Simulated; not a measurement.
The system is Cl.

```xyz
4
Lattice="3.1450 -2.2500 0.0000 3.1450 2.2500 0.0000 0.0000 0.0000 8.2100" Properties=species:S:1:pos:R:3 pbc="T T T"
Cl    3.1450    0.5850    3.2840
Cl    3.1450    1.6650    7.3890
Cl    3.1450   -0.5850    4.9260
Cl    3.1450   -1.6650    0.8210
```

| Item | Value |
| --- | --- |
| Program | unnamed code |
| Task | relaxation of cell and atoms |
| Functional | revPBE |
| Potentials or basis | built-in PAW |
| Cutoff | 420 eV (not typed: the program's choice for these potentials) |
| k mesh | 7 × 7 × 4 |
| Occupations | fermi-dirac, width 0.05 eV |
| Spin | no spin polarisation |

At the start: volume 29.05 Å³/atom.

Q: Where does the relaxation end?

A: It ends after 16 steps and the volume is 57.51 Å³/atom (+98.0 %); space group Cmce (No. 64, to 0.05 Å).

The path:
```
step  energy change (eV)  largest force (eV/Å)  volume (Å³)
   1              0.0000                0.0925       116.19
   2             -0.1442                0.0462       129.42
   3             -0.2362                0.0281       143.99
   4             -0.2907                0.0851       159.91
   5             -0.3145                0.0186       177.23
   6             -0.3156                0.0626       181.71
   7             -0.3161                0.0026       182.32
   8             -0.3436                0.0035       182.32
   9             -0.3577                0.0042       194.50
  10             -0.3688                0.0177       211.40
  11             -0.3712                0.0019       218.66
  12             -0.3724                0.0039       229.99
  13             -0.3725                0.0021       230.33
  14             -0.3725                0.0038       230.40
  15             -0.3725                0.0023       230.04
  16             -0.3764                0.0029       230.04
```

Final structure:
```
Cl
1.0
     4.20476   -2.83419    0.00000
     4.20476    2.83419    0.00000
     0.00000    0.00000    9.65170
Cl
4
Direct
  0.41475 0.58525 0.40854
  0.08525 0.91475 0.90854
  0.58525 0.41475 0.59146
  0.91475 0.08525 0.09146
```

Caveat: the volume moved by over 15 %; the plane-wave basis is chosen anew once the cell has moved, so the energies of steps on either side of that aren't comparable; this functional lacks dispersion, which binds the layers, so the pressure and a relaxed spacing across them are unreliable, and here the layers came unbound; the volume moved by +98 % from the deposited cell, more than functionals usually miss; the PAW data sets come from PBE, with cores solved anew for the run's functional, which leaves a small shift of forces and pressure.

Timing: the revPBE cell relaxation behind this (4 atoms in its input) took 47 s of wall time on 2 threads of Arm Neoverse V1, with a peak memory of 0.52 GiB. The command was `dft run input.yaml --threads 2 --pin off --max-ram 5632MiB --backend cpu --events-out ev --progress --plain --runs-dir out`. The host was shared, so the time is rough. The program was a development build.
